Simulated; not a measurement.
**TiRu: stiffness from a series of strains**

```yaml
crystal:
  lattice:
    - [3.06700, 0.00000, 0.00000]
    - [0.00000, 3.06700, 0.00000]
    - [0.00000, 0.00000, 3.06700]
  atoms:
    - { symbol: Ti, position: [0.50000, 0.50000, 0.50000] }
    - { symbol: Ru, position: [0.00000, 0.00000, 0.00000] }
```

Atom numbers follow the list: Ti1, Ru2.

The geometry is COD entry 1527977, unchecked; take it as a test cell.

These are results of DFT, PBEsol, all-electron LAPW, scalar-relativistic, not measurements.

Settings: a Γ-centred 12×12×12 k mesh, Fermi–Dirac smearing of 0.05 eV, basis error target 0.5 meV/atom, no spin polarisation.

The strain is applied along the Cartesian axes of the cell as listed (γ is the engineering shear, twice εxy = εyz = εzx). Fractional coordinates are held (clamped ions).

σ is the change of stress from the unstrained cell, whose pressure is -4.62 GPa (positive in compression); in σ tension is positive, so slopes are stress–strain coefficients at that pressure. In a metal the k mesh adds noise.

Only quantities that a quadratic follows smoothly over the whole series are listed; rougher ones are left out.

| γ | σxy (GPa) |
| --- | --- |
| -0.0200 | -1.78 |
| 0.0000 | 0.00 |
| 0.0100 | 0.83 |
| 0.0200 | 1.63 |

Task: Fit the series and read off the stiffness at zero strain.

Result: Least-squares fits y = p0 + p1 x + p2 x² to the rows give σxy (GPa): p1 = 85.2, p2 = -180. So C44 (clamped ions) = 85 GPa.

Task: One run, at γ = -0.0100, is withheld. Predict its row.

Result: The fits give -0.87; the run gave -0.87.

Cost: 5 timed runs behind this (inputs of 2 atoms) took 32 to 70 s of wall time each (median 68 s), on one thread of Arm Neoverse V2. Launch command: `dft run input.yaml --threads 1 --pin off --max-ram 3072MiB --backend cpu --events-out ev --progress --plain --runs-dir out`. The hosts were shared, so the times are rough. The program was a development build.
